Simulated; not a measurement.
A run of the program is set up as follows.

File input.yaml:

```yaml
crystal:
  lattice:
    - [4.8677074977, 0.0, 0.0]
    - [0.0, 4.8677074977, 0.0]
    - [0.0, 0.0, 3.2587998175]
  atoms:
    - { symbol: Zr, position: [0.5, 0.5, 0.5] }
    - { symbol: Zr, position: [0.0, 0.0, 0.0] }
    - { symbol: O, position: [0.30559733, 0.69440267, 0.0] }
    - { symbol: O, position: [0.80559733, 0.80559733, 0.5] }
    - { symbol: O, position: [0.19440267, 0.19440267, 0.5] }
    - { symbol: O, position: [0.69440267, 0.30559733, 0.0] }
hamiltonian:
  xc: pbe
  pseudopotentials: { kind: paw }
kpoints:
  mp_grid: { grid: [6, 6, 8] }
scf:
  occupations: { method: fermi_dirac, width: 0.05 }
output:
  forces: true
  stress: true
  eigenvalues: true
  write_density: true
  write_potential: true
  elf: true
  volumetric_format: npy
```

Potentials or basis: built-in PAW.

Launch:

```sh
$ dft run input.yaml --threads 2 --pin off --max-ram 5632MiB --backend cpu --events-out ev --progress --plain --runs-dir out
```

Task: Predict the largest force.

Result: 0.006 eV/Å.

Task: Estimate the pressure.

Result: 3.0 GPa.

Forces on the atoms (eV/Å):
```
Zr   0.000  0.000  0.000
Zr   0.000  0.000  0.000
O    0.004 -0.004  0.000
O    0.004  0.004  0.000
O   -0.004 -0.004  0.000
O   -0.004  0.004  0.000
```

Caveat: the pressure holds a Pulay correction of +0.6 GPa for the finite cutoff.
